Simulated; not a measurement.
# Zn (Im-3m): notebook

The runs below take Zn through single point, equation of state, with LDA.

All numbers are computed with an electronic-structure code; they aren't measurements. Logs are shortened: lines on timing, memory, paths and dates and some standing lists are left out, and cuts for length are marked.

## Step 1: The structure

The structure is cubic, space group Im-3m (No. 229). The conventional cell has a = 3.138 Å, b = 3.138 Å, c = 3.138 Å, α = 90.00°, β = 90.00°, γ = 90.00°. Around Zn (site symmetry m-3m) lie 8 Zn at 2.72 Å.

This isn't the form of Zn at room conditions, which is hcp.

## Step 2: Single point, LDA, 14.52 Å³/atom (volume scaled by 0.94)

File input.yaml:

```yaml
crystal:
  lattice:
    - [-1.5370068493, 1.5370068493, 1.5370068493]
    - [1.5370068493, -1.5370068493, 1.5370068493]
    - [1.5370068493, 1.5370068493, -1.5370068493]
  atoms:
    - { symbol: Zn, position: [0.0, 0.0, 0.0] }
hamiltonian:
  xc: lda
  pseudopotentials: { kind: paw }
kpoints:
  mp_grid: { grid: [12, 12, 12] }
scf:
  occupations: { method: fermi_dirac, width: 0.05 }
output:
  forces: true
  stress: true
  eigenvalues: true
```

Potentials or basis: built-in PAW.

The run is started by

```sh
$ dft run input.yaml --threads 2 --pin off --max-ram 5632MiB --backend cpu --events-out ev --progress --plain --runs-dir out
```

The program printed:

```text
Warning: RAYON_NUM_THREADS=2 ignored (pool sized by the plan → 2); use --threads N
Engine: dft, aarch64-unknown-linux-gnu
Pseudopotentials: kind: paw
Pseudopotential: Zn, paw, valence charge 12, recommended cutoff 420 eV (normal), Zn.paw
Functional definition: SPW92
  exchange = slater_x
  correlation = pw_c
Crystal: 1 atoms, lattice volume = 14.524 Å³
Basis set: ecut = 420 eV, 321 PW (Γ)
Bands: 10, of which v1, the nominal top of the filled ones, is band 6 counted from 1 (5 counted from 0)
Symmetry: 48 space group operations
Space group: Im-3m (ITA 229), of the structure as read, at distance tolerance 2.4e-5 Å
k-points: 72 of 1728
Non-local potential: Zn, projectors of the file, l = 0: 2, l = 1: 2, l = 2: 3, l = 3: 1
PAW form: soft (Blöchl's): semilocal exchange-correlation on the pseudo side does not see the compensation charge
PAW frozen core: Zn, regenerated for the run's functional, and the local potential with it (the file was generated under x = pbe(κ = 0.804, μ = 0.2195149727645171), c = pbe(β = 0.06672455060314922))
PAW one-centre angular grid: Zn, 590 points (default); XC on 64 Gauss nodes
Initial density: superposition of atomic densities (neutral atoms: chi_scale 0, normalization atom), corrected by the library's trained network
Initial wavefunctions: pseudopotential atomic-orbital guess
Functional: x = slater, c = lda
SCF iter   1: F=—  HF=-3246.136105 eV  |F-HF|=—  |Δ(HF+E_count)|=         —  Δρ=4.61e-3  dr2=1.10e-3  ethr=1.77e-3  ⟨swp⟩=5.1  Hψ=4691  notcnv=0
preconditioner: auto → none  [metal: Δε(μ)=0.015 eV  Ē_g=17.722 eV  σ=0.050 eV  W_gap=0.08  n_scr=0 (ndim 8)  ℏωp=33.8 eV  f_vac=0.000  D(μ)=0.54/eV (n_scr^D=0)]
SCF iter   2: F=—  HF=-3246.136047 eV  |F-HF|=—  |Δ(HF+E_count)|=   5.74e-5  Δρ=1.54e-3  dr2=2.94e-4  ethr=9.18e-6  ⟨swp⟩=2.1  Hψ=1866  notcnv=0  defer=3
SCF iter   3: F=—  HF=-3246.136008 eV  |F-HF|=—  |Δ(HF+E_count)|=   3.95e-5  Δρ=1.43e-3  dr2=1.03e-4  ethr=2.45e-6  ⟨swp⟩=2.0  Hψ=1099  notcnv=0  defer=3
SCF iter   4: F=—  HF=-3246.135991 eV  |F-HF|=—  |Δ(HF+E_count)|=   1.66e-5  Δρ=6.19e-5  dr2=3.02e-7  ethr=8.58e-7  ⟨swp⟩=2.1  Hψ=1077  notcnv=0  defer=3
SCF iter   5: F=—  HF=-3246.135992 eV  |F-HF|=—  |Δ(HF+E_count)|=   4.82e-7  Δρ=3.15e-5  dr2=8.31e-8  ethr=2.52e-9  ⟨swp⟩=2.1  Hψ=1159  notcnv=0  defer=3
SCF iter   6: F=-3246.135992 eV  HF=-3246.135992 eV  |F-HF|=8.19e-12  |Δ(HF+E_count)|=   2.22e-8  Δρ=4.86e-7  dr2=1.72e-11  ethr=6.93e-10  ⟨swp⟩=2.8  Hψ=2861  notcnv=0
SCF 1 converged in 6 iterations: F = -3246.135992 eV  dr2 = 1.72e-11
SCF converged after 6 iterations
Free energy (F): -3246.135992 eV
Harris-Foulkes:  -3246.135992 eV  (|F-HF|=8.19e-12)
Internal energy: -3246.132053 eV  (E = F + TS)
E sigma→0 (E₀):  -3246.134023 eV
Entropy (-TS):   -0.003938 eV (-3.938 meV/atom)
Fermi energy:    11.428011 eV
--- Per-component energies (eV) ---
  E_band       = 50.907079
  E_kinetic    = 131.885081
  E_local      = -1505.284416  (includes V_loc(G=0)·N_el)
  E_nonlocal   = 613.487427
  E_hartree    = 629.154481
  E_xc         = -136.235669
  E_vxc        = -54.377177  (∫ρ·V_xc dr)
  E_paw        = -1753.289264  (= ΣΔE_a)
  E_vpaw       = -393.112249  (= ΣTr[D̂ρ^β])
  E_aug_tail   = -0.000350  (compensation charges beyond the density's cutoff)
  E_ewald      = -1227.406484
  E_core_change = 1.557141  (= ΣΔE_core)
  E_smearing   = -0.003938  (= −TS)
  E_closure    = -0.000000  (closes the sum)
  Σ components = -3246.135992   (vs F -3246.135992, Δ=0.00e0)
--- Forces (eV/Å), atoms counted from 1 ---
  atom   1  Zn     0.00000000     0.00000000    -0.00000000
  max |Σ_I F_I| component: 1.35e-30 eV/Å
--- Stress (GPa, compression-positive) ---
       -4.961715      -0.000000      -0.000000
       -0.000000      -4.961715       0.000000
        0.000000      -0.000000      -4.961715
  P = ⅓ Tr σ = -4.9617 GPa (-49.617 kbar)
--- Band table (eV; the first three rows and the last of 72) ---
  k-point 0: bands = ["0.5882", "3.4636", "3.4636", "3.4636", "4.0276", "4.0276", "31.1723", "31.1723", "31.1723", "32.4277"]
  k-point 1: bands = ["0.8162", "3.4406", "3.4688", "3.5207", "4.0063", "4.0290", "28.1839", "29.6510", "30.1095", "31.1661"]
  k-point 2: bands = ["1.4714", "3.3782", "3.4967", "3.6803", "3.9653", "4.0337", "23.8647", "27.5237", "28.2372", "29.7014"]
  k-point 71: bands = ["2.8448", "2.8448", "4.3101", "4.3101", "4.3101", "15.6523", "15.6523", "15.6523", "19.4076", "20.3277"]
```

Run time: 0.52 s. Hardware: 2 threads of Arm Neoverse V2, shared host; peak memory 0.25 GiB.

Results:

```yaml
Free_energy: -3246.1360 eV
Pressure: -5.0 GPa
Band_gap_on_the_k_mesh: none (metal or under the smearing width)
```

Caveat: the PAW data sets come from PBE, with cores solved anew for the run's functional, which leaves a small shift of forces and pressure.

## Step 3: Single point, LDA, 14.83 Å³/atom (volume scaled by 0.96)

input.yaml: that of step 2 with these lines changed.

```diff
@@ -2,5 +2,5 @@
   lattice:
-    - [-1.5370068493, 1.5370068493, 1.5370068493]
-    - [1.5370068493, -1.5370068493, 1.5370068493]
-    - [1.5370068493, 1.5370068493, -1.5370068493]
+    - [-1.5478311978, 1.5478311978, 1.5478311978]
+    - [1.5478311978, -1.5478311978, 1.5478311978]
+    - [1.5478311978, 1.5478311978, -1.5478311978]
   atoms:
```

Potentials or basis: built-in PAW.

The run is started by

```sh
$ dft run input.yaml --threads 2 --pin off --max-ram 5632MiB --backend cpu --events-out ev --progress --plain --runs-dir out
```

Wall time 0.52 s (2 threads of Arm Neoverse V2, shared host); peak memory 0.25 GiB.

The run converged. Its results:

```
Free energy            : -3246.1252 eV
Pressure               : -6.2 GPa
Band gap on the k mesh : none (metal or under the smearing width)
```

Caveat: the PAW data sets come from PBE, with cores solved anew for the run's functional, which leaves a small shift of forces and pressure.

## Step 4: Single point, LDA, 15.14 Å³/atom (volume scaled by 0.98)

input.yaml: that of step 3 with these lines changed.

```diff
@@ -2,5 +2,5 @@
   lattice:
-    - [-1.5478311978, 1.5478311978, 1.5478311978]
-    - [1.5478311978, -1.5478311978, 1.5478311978]
-    - [1.5478311978, 1.5478311978, -1.5478311978]
+    - [-1.558506233, 1.558506233, 1.558506233]
+    - [1.558506233, -1.558506233, 1.558506233]
+    - [1.558506233, 1.558506233, -1.558506233]
   atoms:
```

The run is started by

```sh
$ dft run input.yaml --threads 2 --pin off --max-ram 5632MiB --backend cpu --events-out ev --progress --plain --runs-dir out
```

Wall time 0.52 s (2 threads of Arm Neoverse V2, shared host); peak memory 0.25 GiB.

The run converged. Its results:

```yaml
Free_energy: -3246.1121 eV
Pressure: -7.3 GPa
Band_gap_on_the_k_mesh: none (metal or under the smearing width)
```

Caveat: the PAW data sets come from PBE, with cores solved anew for the run's functional, which leaves a small shift of forces and pressure.

## Step 5: Single point, LDA, 15.45 Å³/atom

input.yaml: that of step 4 with these lines changed.

```diff
@@ -2,5 +2,5 @@
   lattice:
-    - [-1.558506233, 1.558506233, 1.558506233]
-    - [1.558506233, -1.558506233, 1.558506233]
-    - [1.558506233, 1.558506233, -1.558506233]
+    - [-1.569037, 1.569037, 1.569037]
+    - [1.569037, -1.569037, 1.569037]
+    - [1.569037, 1.569037, -1.569037]
   atoms:
```

The run is started by

```sh
$ dft run input.yaml --threads 2 --pin off --max-ram 5632MiB --backend cpu --events-out ev --progress --plain --runs-dir out
```

Run time: 0.5 s. Hardware: 2 threads of Arm Neoverse V2, shared host; peak memory 0.25 GiB.

It converged, with:

| Item | Value |
| --- | --- |
| Free energy | -3246.0971 eV |
| Pressure | -8.3 GPa |
| Band gap on the k mesh | none (metal or under the smearing width) |

Caveat: the PAW data sets come from PBE, with cores solved anew for the run's functional, which leaves a small shift of forces and pressure.

## Step 6: Single point, LDA, 15.76 Å³/atom (volume scaled by 1.02)

File input.yaml:

```yaml
crystal:
  lattice:
    - [-1.5794282763, 1.5794282763, 1.5794282763]
    - [1.5794282763, -1.5794282763, 1.5794282763]
    - [1.5794282763, 1.5794282763, -1.5794282763]
  atoms:
    - { symbol: Zn, position: [0.0, 0.0, 0.0] }
hamiltonian:
  xc: lda
  pseudopotentials: { kind: paw }
kpoints:
  mp_grid: { grid: [12, 12, 12] }
scf:
  occupations: { method: fermi_dirac, width: 0.05 }
output:
  forces: true
  stress: true
  eigenvalues: true
  write_density: true
  write_potential: true
  elf: true
  volumetric_format: npy
```

Potentials or basis: built-in PAW.

The run is started by

```sh
$ dft run input.yaml --threads 2 --pin off --max-ram 5632MiB --backend cpu --events-out ev --progress --plain --runs-dir out
```

Run time: 0.64 s. Hardware: 2 threads of Arm Neoverse V2, shared host; peak memory 0.26 GiB.

The run converged. Its results:

* Free energy: -3246.0803 eV
* Pressure: -9.1 GPa
* Band gap on the k mesh: none (metal or under the smearing width)

Caveat: the PAW data sets come from PBE, with cores solved anew for the run's functional, which leaves a small shift of forces and pressure.

## Step 7: Single point, LDA, 16.07 Å³/atom (volume scaled by 1.04)

input.yaml: that of step 6 with these lines changed.

```diff
@@ -2,5 +2,5 @@
   lattice:
-    - [-1.5794282763, 1.5794282763, 1.5794282763]
-    - [1.5794282763, -1.5794282763, 1.5794282763]
-    - [1.5794282763, 1.5794282763, -1.5794282763]
+    - [-1.5896845915, 1.5896845915, 1.5896845915]
+    - [1.5896845915, -1.5896845915, 1.5896845915]
+    - [1.5896845915, 1.5896845915, -1.5896845915]
   atoms:
```

The run is started by

```sh
$ dft run input.yaml --threads 2 --pin off --max-ram 5632MiB --backend cpu --events-out ev --progress --plain --runs-dir out
```

It took 0.67 s on 2 threads of Arm Neoverse V2, shared host; peak memory 0.26 GiB.

Results (log left out):

```yaml
Free_energy: -3246.0621 eV
Pressure: -9.8 GPa
Band_gap_on_the_k_mesh: none (metal or under the smearing width)
```

Caveat: the PAW data sets come from PBE, with cores solved anew for the run's functional, which leaves a small shift of forces and pressure.

## Step 8: Single point, LDA, 16.38 Å³/atom (volume scaled by 1.06)

File input.yaml:

```yaml
crystal:
  lattice:
    - [-1.5998102441, 1.5998102441, 1.5998102441]
    - [1.5998102441, -1.5998102441, 1.5998102441]
    - [1.5998102441, 1.5998102441, -1.5998102441]
  atoms:
    - { symbol: Zn, position: [0.0, 0.0, 0.0] }
hamiltonian:
  xc: lda
  pseudopotentials: { kind: paw }
kpoints:
  mp_grid: { grid: [12, 12, 12] }
scf:
  occupations: { method: fermi_dirac, width: 0.05 }
output:
  forces: true
  stress: true
  eigenvalues: true
```

The run is started by

```sh
$ dft run input.yaml --threads 2 --pin off --max-ram 5632MiB --backend cpu --events-out ev --progress --plain --runs-dir out
```

Run time: 0.51 s. Hardware: 2 threads of Arm Neoverse V2, shared host; peak memory 0.25 GiB.

Results (log left out):

- Free energy: -3246.0426 eV
- Pressure: -10.4 GPa
- Band gap on the k mesh: none (metal or under the smearing width)

Caveat: the PAW data sets come from PBE, with cores solved anew for the run's functional, which leaves a small shift of forces and pressure.

## Step 9: Equation of state, LDA

Potentials or basis: built-in PAW.

No new run: the results of the series are fitted here.

What came out:

| Property | Result |
| --- | --- |
| Equilibrium volume | 13.64 Å³/atom (rough: see the caveat) |
| Bulk modulus | 93 GPa (rough) |

Energy against volume, from the lowest point:
```csv
volume (Å³/atom),energy (meV/atom)
14.524,0.00
14.833,10.80
15.142,23.86
15.451,38.92
15.760,55.69
16.069,73.92
16.378,93.35
```

Caveat: the minimum lies near or beyond the end of the volumes run.

## Step 10: For comparison

An earlier run on the cell as given: functional PBEsol; potentials or basis built-in PAW; cutoff 420 eV (not typed: the program's choice for these potentials); k mesh 12 × 12 × 12; occupations fermi-dirac, width 0.05 eV; no spin polarisation.

- Pressure: -5.2 GPa
- Band gap on the k mesh: none (metal or under the smearing width)
